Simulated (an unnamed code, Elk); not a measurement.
**CuI: computed DOS**

```
Cu I
1.0
     3.73317   -3.71109    0.00000
     3.73317    3.71109    0.00000
     0.00000    0.00000    4.30700
Cu I
2 2
Direct
  0.42044 0.57956 0.75000
  0.57956 0.42044 0.25000
  0.77004 0.22996 0.75000
  0.22996 0.77004 0.25000
```

The conventional cell has a = 7.466 Å, b = 7.422 Å, c = 4.307 Å, α = 90.00°, β = 90.00°, γ = 90.00°. Cu (atom 1) has 2 Cu at 2.46 Å and 3 I at 2.58 to 2.59 Å as nearest neighbours. Around I (atom 3) lie 3 Cu at 2.58 to 2.59 Å.

The cell is the one relaxed in the Materials Project (mp-1007922), not relaxed further here; entries there can be hypothetical.

No spin–orbit coupling, which matters for the heavy atoms here.

All numbers below come from Elk 11.2.3 with local patches, DFT, PBE, all-electron APW+lo, Dirac cores, scalar-relativistic bands.

Sampling and basis: a Γ-centred 5×5×7 k mesh, Fermi–Dirac smearing of 0.0136 eV, R·Kmax = 8 on the mean sphere radius, lmax = 10, no spin polarisation; the unnamed code's LAPW agrees with Elk's plain run of this crystal within 0.15 eV in the gap (where the two part, Elk's levels and gaps are left out).

States per eV and cell, averaged over 0.6 eV, from -5.7 to 4.0 eV, with energies (bin centres) from the valence-band top; empty bins are left out. The partial columns, the largest 5 alone, are parts inside the muffin-tin spheres by angular momentum, or the part between the spheres (interstitial), summed over atoms of an element.

```csv
E (eV),total,Cu d,interstitial,I p,Cu s,Cu p
-5.5,3.43,0.33,1.59,0.93,0.45,0.05
-4.9,1.84,0.33,0.80,0.56,0.08,0.05
-4.3,5.03,1.23,1.95,1.60,0.06,0.14
-3.7,5.85,1.65,2.23,1.77,0.03,0.11
-3.1,4.17,2.20,1.16,0.73,0.01,0.05
-2.6,9.36,7.09,1.47,0.57,0.04,0.14
-2.0,12.65,10.78,1.30,0.42,0.07,0.04
-1.4,9.21,6.23,1.49,1.35,0.04,0.05
-0.8,2.07,1.20,0.41,0.41,0.02,0.02
-0.3,0.74,0.43,0.13,0.16,0.00,0.00
0.3,0.01,0.00,0.00,0.00,0.00,0.00
1.5,0.15,0.01,0.08,0.02,0.02,0.00
2.1,1.16,0.05,0.65,0.16,0.16,0.04
2.6,3.39,0.22,1.92,0.43,0.44,0.14
3.2,2.90,0.20,1.66,0.35,0.36,0.15
3.8,2.68,0.15,1.62,0.32,0.25,0.19
```

(1) Which of the resolved shells contributes most in the top eV of the valence band?

(2) Where is the centre of the filled Cu d states between -15 eV and the top of the filled states?

Answers

(1) Cu d, with 59 % of all states there; I p follows with 21 %.

(2) -2.30 eV from the valence-band top.

Wall-clock with 4 atoms in the input: unnamed code, 2.3 min, on one thread (processor not recorded). Time covers all that its run computed. The unnamed code was a development build.
